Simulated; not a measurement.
MgNi3C:

```
Ni Mg C
1.0
     3.80890    0.00000    0.00000
     0.00000    3.80890    0.00000
     0.00000    0.00000    3.80890
Ni Mg C
3 1 1
Direct
  0.50000 0.50000 0.00000
  0.50000 0.00000 0.50000
  0.00000 0.50000 0.50000
  0.00000 0.00000 0.00000
  0.50000 0.50000 0.50000
```

Base run:

```yaml
Program: an electronic-structure code
Functional: PBEsol
Potentials_or_basis: built-in PAW
Cutoff: "420 eV (not typed: the program's choice for these potentials)"
k_mesh: 7 × 7 × 7
Occupations: gaussian, width 0.02 eV
Spin: collinear spin, ferromagnetic start
Starting_moments: "[1.0, 1.0, 1.0, 0.0, 0.0] μB"
```

Its results: band gap on the k mesh none (metal or under the smearing width); pressure -5.3 GPa; net moment 0.00 μB per cell.

The run is repeated on the same cell with these changes: functional from PBEsol to RPBE. What comes out?

Band gap on the k mesh none (metal or under the smearing width); pressure 5.8 GPa; net moment 0.00 μB per cell.

RPBE binds less tightly than PBEsol, so the same cell stands under more pressure.

Caveats: the PAW data sets come from PBE, with cores solved anew for the run's functional, which leaves a small shift of forces and pressure; the starting moments weren't kept.

Wall times with 5 atoms in the input: RPBE single point, 5.9 s; PBEsol single point, 7.4 s. They ran on 2 threads of Arm Neoverse V1. The times give a sense of scale, and aren't a controlled comparison. The hosts were shared with other jobs. The program was a development build.
